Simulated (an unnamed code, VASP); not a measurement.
## TaC: VASP beside the unnamed code

```
Ta C
1.0
     0.03334    2.23967    2.23967
     2.23967    0.03334    2.23967
     2.23967    2.23967    0.03334
Ta C
1 1
Cartesian
  0.0000 0.0000 0.0000
  2.2563 2.2563 2.2563
```

Alike in both runs: task single point; functional PBE; k mesh 9 × 9 × 9; no spin polarisation.

|  | VASP | unnamed code |
| --- | --- | --- |
| version | VASP 6.6.1 | unnamed code |
| potentials or method | VASP PAW PBE potentials, release 64 (Ta_pv, C) | plane waves, PAW |
| plane-wave cutoff (eV) | 520 | 510 |
| occupations | methfessel-paxton of order 1, width 0.1 eV | cold, width 0.1 eV |
| valence electrons in the cell | 15 | 17 |

|  | VASP | unnamed code | unnamed code less VASP |
| --- | --- | --- | --- |
| pressure (GPa) | 7.7 | 7.0 | -0.76 |
| largest component of the traceless stress (GPa) | 2.45 | 2.53 | +0.081 |

The two sets of potentials don't hold the same shells in valence.

Spin-orbit coupling is left out, which matters for the levels of Ta.
